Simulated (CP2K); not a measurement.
Crystal: HfRu.

```
Hf Ru
1.0
     3.23300    0.00000    0.00000
     0.00000    3.23300    0.00000
     0.00000    0.00000    3.23300
Hf Ru
1 1
Direct
  0.00000 0.00000 0.00000
  0.50000 0.50000 0.50000
```

Base run:

| Property | Result |
| --- | --- |
| Program | CP2K 2026.2 |
| Functional | LDA |
| Potentials or basis | POTENTIAL_UZH Hf GTH-PBE-q12, Ru GTH-PBE-q16; TZVP-MOLOPT-PBE-GTH basis |
| Density cutoff | 9184 eV |
| k mesh | 8 × 8 × 8 |
| Occupations | fermi-dirac, width 0.05 eV |
| Spin | no spin polarisation |

Its results: band gap on the k mesh none (metal or under the smearing width); pressure -7.9 GPa.

Problem. The run is repeated on the same cell with these changes: functional from LDA to r2SCAN. What comes out?

Solution. Band gap on the k mesh none (metal or under the smearing width); pressure 0.1 GPa.

Caveats: the potentials were made for another functional, which shifts forces and pressure; spin-orbit coupling is left out, which moves the levels of the heavy elements; the basis of atomic orbitals isn't converged, which shifts pressures, moduli and gaps.

Wall times with 2 atoms in the input: LDA band structure, 47 s; r2SCAN band structure, 2.1 min. They ran on one thread of Intel Xeon 6975P-C (Granite Rapids). Launch command: `OMP_NUM_THREADS=1 cp2k.psmp -i hfru_bands.inp -o hfru_bands.out`. This isn't a like-for-like benchmark. The hosts were shared, so the times are rough.
